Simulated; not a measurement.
**BN under pressure**

The calculation used an electronic-structure code, DFT PBEsol, scalar-relativistic, plane waves, PAW. Plane waves to 420 eV; Γ-centred k mesh 12×12×12; fixed occupations. No spin polarisation. Phonons by linear response, acoustic sum rule imposed.

The cell, relaxed at this level:
```xyz
2
Lattice="1.2521 0.7229 3.4949 -1.2521 0.7229 3.4949 0.0000 -1.4458 3.4949" Properties=species:S:1:pos:R:3 pbc="T T T"
B     0.0000    0.0000   10.4808
N     0.0000    0.0000    3.4895
```

The crystal is built of layers and no dispersion correction was added, so the binding between them is poorly described, and with it their spacing and whatever depends on it.

The cell is relaxed again at 1 and 2 and 4 and 5 and 9 and 11 and 12 and 16 and 20 and 22 and 25 and 40 and 50 GPa. How do volume, gap and optical modes at Γ (cm⁻¹, counted from the lowest optical one; a degenerate one stands once) change?

Results:

|  | 0 GPa | 1 GPa | 2 GPa | 4 GPa | 5 GPa | 9 GPa | 11 GPa | 12 GPa | 16 GPa | 20 GPa | 22 GPa | 25 GPa | 40 GPa | 50 GPa |
| --- | --- | --- | --- | --- | --- | --- | --- | --- | --- | --- | --- | --- | --- | --- |
| V/V0 | 1.000 | 0.940 | 0.908 | 0.868 | 0.853 | 0.809 | 0.793 | 0.785 | 0.759 | 0.737 | 0.727 | 0.712 | 0.565 | 0.555 |
| gap (eV) | 4.25 | 4.14 | 4.04 | 3.90 | 3.85 | 3.69 | 3.64 | 3.61 | 3.54 | 3.42 | 3.38 | 3.32 | 4.38 | 4.40 |
| ε∞, mean | 3.93 | 4.16 | 4.29 | 4.45 | 4.52 | 4.72 | 4.80 | 4.84 | 4.96 | 5.08 | 5.13 | 5.20 | 4.55 | 4.54 |
| mode 1 | 756 | 745 | 737 | 724 | 718 | 696 | 685 | 679 | 656 | 631 | 617 | 593 | 1165 | 1191 |
| mode 2 | 1363 | 1368 | 1372 | 1381 | 1385 | 1400 | 1407 | 1410 | 1423 | 1435 | 1440 | 1447 | 1165 | 1191 |

This form isn't the usual stable structure of the compound at low pressure.

Cost: 14 runs of about 11 core-minutes in all, on Arm Neoverse V1, Intel Xeon Processor @ 2.50GHz (Skylake/Cascade Lake), Intel Xeon 6975P-C (Granite Rapids) and other processors (shared hosts).